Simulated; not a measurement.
Crystal: AgI.

```
CELL_PARAMETERS angstrom
0.00000 3.23650 3.23650
3.23650 0.00000 3.23650
3.23650 3.23650 0.00000
ATOMIC_POSITIONS crystal
I 0.75000 0.75000 0.75000
Ag 0.00000 0.00000 0.00000
```

Measurements of this composition are mostly on another form, of space group No. 229.

Below is the output of the program for this cell. Logs are shortened: lines on timing, memory, paths and dates and some standing lists are left out, and cuts for length are marked.

```text
Warning: RAYON_NUM_THREADS=1 ignored (pool sized by the plan → 1); use --threads N
I: projections on atomic orbitals take those of the free atom 1s2 2s2 2p6 3s2 3p6 3d10 4s2 4p6 4d10 5s2 5p5, of charge +0.00 (hamiltonian.pseudopotentials.projection_atoms)
Ag: projections on atomic orbitals take those of the free atom 1s2 2s2 2p6 3s2 3p6 3d10 4s2 4p6 4d10 5s1, of charge +0.00 (hamiltonian.pseudopotentials.projection_atoms)
LAPW: plane waves up to 8.111 Å⁻¹, error target 1.0e-3 eV per atom; small_component_spin mean_spin; Ag in spheres of 1.418 Å, 19 of its electrons in bands, Dirac shells []; I in spheres of 1.384 Å, 25 of its electrons in bands, Dirac shells [] (how accurate: hamiltonian.pseudopotentials.lapw.basis_error, Limitations)
Engine: dft, x86_64-unknown-linux-gnu
Pseudopotentials: kind: all_electron
Pseudopotential: I, LAPW, valence charge 25, lapw/all_electron/scalar/gaussian/I, Koelling and Harmon's equation, gaussian nucleus
Pseudopotential: Ag, LAPW, valence charge 19, lapw/all_electron/scalar/gaussian/Ag, Koelling and Harmon's equation, gaussian nucleus
Functional definition: PBE
  parameter kappa = 0.804
  parameter beta = 0.06672455060314922
  exchange = pbe_x(kappa = kappa, mu = beta*pi^2/3)
  correlation = pbe_c(beta = beta)
Crystal: 2 atoms, lattice volume = 67.804 Å³
Basis set: ecut = 250.63166588497296 eV, 609 PW (Γ), exchange–correlation at level 2
Bands: 27, of which v1, the nominal top of the filled ones, is band 22 counted from 1 (21 counted from 0)
Symmetry: 24 space group operations
Space group: F-43m (ITA 216), of the structure as read, at distance tolerance 4.1e-5 Å
k-points: 20 of 343 (time reversal used)
Non-local potential: I, projectors of the file, none
Non-local potential: Ag, projectors of the file, none
Initial density: superposition of atomic densities (chi_scale 0.1, normalization cell, long waves kept (reshape's long-wave potential 0.00 eV rms))
Initial wavefunctions: plane waves of lowest kinetic energy (no species holds an atomic orbital)
Functional: x = pbe(κ = 0.804, μ = 0.2195149727645171), c = pbe(β = 0.06672455060314922)
iter 1 solved again at ethr=2.91e-4 eV; its pass at ethr=1.00e-1 eV (dr2=1.28e-1 eV) is discarded
SCF iter   1: F=—  HF=-338298.784428 eV  |F-HF|=—  |Δ(HF+E_count)|=         —  Δρ=1.12e-2  dr2=1.30e-1  ethr=2.91e-4  ⟨swp⟩=2.9  Hψ=3609  notcnv=0
preconditioner: auto → none  [insulator: Δε(μ)=1.192 eV  Ē_g=10.072 eV  σ=0.050 eV  W_gap=1.00  n_scr=14 (ndim 8)  ℏωp=19.1 eV  f_vac=0.248  D(μ)=0.00/eV (n_scr^D=0)  ε∞_Penn≈4.6]
SCF iter   2: F=—  HF=-338298.727852 eV  |F-HF|=—  |Δ(HF+E_count)|=   5.66e-2  Δρ=4.49e-3  dr2=1.94e-2  ethr=2.91e-4  ⟨swp⟩=3.0  Hψ=1758  notcnv=0
SCF iter   3: F=—  HF=-338298.697396 eV  |F-HF|=—  |Δ(HF+E_count)|=   3.05e-2  Δρ=2.87e-3  dr2=5.09e-3  ethr=4.41e-5  ⟨swp⟩=3.0  Hψ=1741  notcnv=0
iter 4 solved again at ethr=4.27e-7 eV; its pass at ethr=1.16e-5 eV (dr2=1.88e-4 eV) is discarded
SCF iter   4: F=—  HF=-338298.697893 eV  |F-HF|=—  |Δ(HF+E_count)|=   4.97e-4  Δρ=5.10e-4  dr2=1.88e-4  ethr=4.27e-7  ⟨swp⟩=2.0  Hψ=2652  notcnv=0
SCF iter   5: F=—  HF=-338298.698013 eV  |F-HF|=—  |Δ(HF+E_count)|=   1.21e-4  Δρ=7.58e-5  dr2=3.07e-6  ethr=4.26e-7  ⟨swp⟩=3.0  Hψ=1567  notcnv=0
SCF iter   6: F=—  HF=-338298.698021 eV  |F-HF|=—  |Δ(HF+E_count)|=   7.51e-6  Δρ=2.12e-5  dr2=3.43e-7  ethr=6.98e-9  ⟨swp⟩=3.0  Hψ=1631  notcnv=0
SCF iter   7: F=-338298.698022 eV  HF=-338298.698022 eV  |F-HF|=1.87e-8  |Δ(HF+E_count)|=   1.12e-6  Δρ=2.39e-6  dr2=4.82e-9  ethr=7.80e-10  ⟨swp⟩=3.0  Hψ=1712  notcnv=0
SCF 1 converged in 7 iterations: F = -338298.698022 eV  dr2 = 4.82e-9
SCF converged after 7 iterations
Free energy (F): -338298.698022 eV
Harris-Foulkes:  -338298.698022 eV  (|F-HF|=1.87e-8)
Internal energy: -338298.698022 eV  (E = F + TS)
E sigma→0 (E₀):  -338298.698022 eV
Entropy (-TS):   -0.000000 eV (-0.000 meV/atom)
Fermi energy:    8.978824 eV
--- Per-component energies (eV) ---
  E_band       = -1744.745103
  E_kinetic    = 356194.035581
  E_xc         = -9007.812498
  E_electrostatic = -685484.921106  (all electrons and nuclei)
  E_smearing   = -0.000000  (= −TS)
  E_closure    = 0.000000  (closes the sum)
  E_atoms      = -338293.963069  (free atoms, spherical and without spin; not in F)
  Σ components = -338298.698022   (vs F -338298.698022, Δ=0.00e0)
  Basis errors (estimates in eV, not in F): energy 4.3e-4 per atom: plane waves 4.0e-4 (2.3e-4 summed), levels above the bands 1.7e-76, relativity 4.9e-8, radial functions 3.1e-5, core shells 8.1e-7; eigenvalues (radial functions only) 8.9e-7; not estimated: angular momenta, meshes, grids; target (lapw.basis_error) 1.0e-3; muffin-tin radii Ag 1.418 Å, I 1.384 Å
--- Forces (eV/Å), atoms counted from 1 ---
  atom   1  I     -0.00000000     0.00000000     0.00000000
  atom   2  Ag     0.00000000    -0.00000000    -0.00000000
  max |Σ_I F_I| component: 1.85e-17 eV/Å
--- Stress (GPa, compression-positive) ---
        2.246730       0.000000      -0.000000
        0.000000       2.246730       0.000000
       -0.000000       0.000000       2.246730
  P = ⅓ Tr σ = 2.2467 GPa (22.467 kbar)
--- Band table (eV; the first three rows and the last of 20) ---
  k-point 0: bands = ["-166.7980", "-113.7896", "-113.7896", "-113.7896", "-82.3263", "-45.8406", "-45.8406", "-45.8406", "-36.5831", "-36.5831", "-36.5831", "-36.5795", "-36.5795", "-4.5929", "3.9943", "3.9943", "3.9943", "5.1612", "5.1612", "8.2743", "8.2743", "8.2743", "9.6137", "14.0270", "14.0270", "14.0270", "17.1923"]
  k-point 1: bands = ["-166.7980", "-113.7896", "-113.7896", "-113.7896", "-82.3263", "-45.8406", "-45.8406", "-45.8406", "-36.5832", "-36.5831", "-36.5831", "-36.5795", "-36.5795", "-4.5392", "3.9653", "4.0295", "4.0295", "5.1568", "5.1568", "7.4315", "8.1302", "8.1302", "10.3554", "13.7884", "14.2470", "14.2470", "17.7136"]
  k-point 2: bands = ["-166.7980", "-113.7896", "-113.7896", "-113.7896", "-82.3263", "-45.8406", "-45.8406", "-45.8406", "-36.5833", "-36.5831", "-36.5831", "-36.5795", "-36.5795", "-4.4140", "3.9508", "4.1056", "4.1056", "5.1617", "5.1617", "6.2669", "7.8200", "7.8200", "10.9663", "14.2120", "14.5308", "14.5308", "17.5276"]
  k-point 19: bands = ["-166.7980", "-113.7896", "-113.7896", "-113.7896", "-82.3263", "-45.8407", "-45.8406", "-45.8406", "-36.5834", "-36.5832", "-36.5831", "-36.5795", "-36.5794", "-4.2014", "4.0299", "4.2876", "4.5021", "5.0948", "5.2869", "5.4993", "6.1726", "6.7513", "12.7389", "13.5031", "14.8794", "15.7523", "17.6261"]
--- Löwdin populations: 2 sites ---
  site symbol       q [e]
     0      I     53.3325
     1     Ag     46.5379
  spilling = 0.001295 (of n_electrons = 100.000000)
```

Write the input and the command behind it.

Single point with PBE, no spin polarisation. The files as run (others can give the same):

input.yaml
```yaml
crystal:
  lattice:
    - [0.0, 3.2365, 3.2365]
    - [3.2365, 0.0, 3.2365]
    - [3.2365, 3.2365, 0.0]
  atoms:
    - { symbol: I, position: [0.75, 0.75, 0.75] }
    - { symbol: Ag, position: [0.0, 0.0, 0.0] }
kpoints:
  mp_grid: { grid: [7, 7, 7] }
scf:
  occupations: { method: fermi_dirac, width: 0.05 }
hamiltonian:
  xc: pbe
  pseudopotentials: { kind: all_electron, lapw: { basis_error: 0.001 } }
output:
  forces: true
  stress: true
  eigenvalues: true
  populations: true
```

Potentials or basis: all-electron LAPW, scalar-relativistic.
Launch:
```sh
$ dft run input.yaml --threads 1 --pin off --max-ram 3072MiB --backend cpu --events-out ev --progress --plain --runs-dir out
```

Caveat: spin-orbit coupling is left out, which moves the levels of the heavy elements.

Cost: the PBE single point behind this (2 atoms in its input) took 7.4 s on one thread of Intel Xeon 6975P-C (Granite Rapids), with a peak memory of 0.32 GiB. The host was shared with other jobs. The program was a development build.
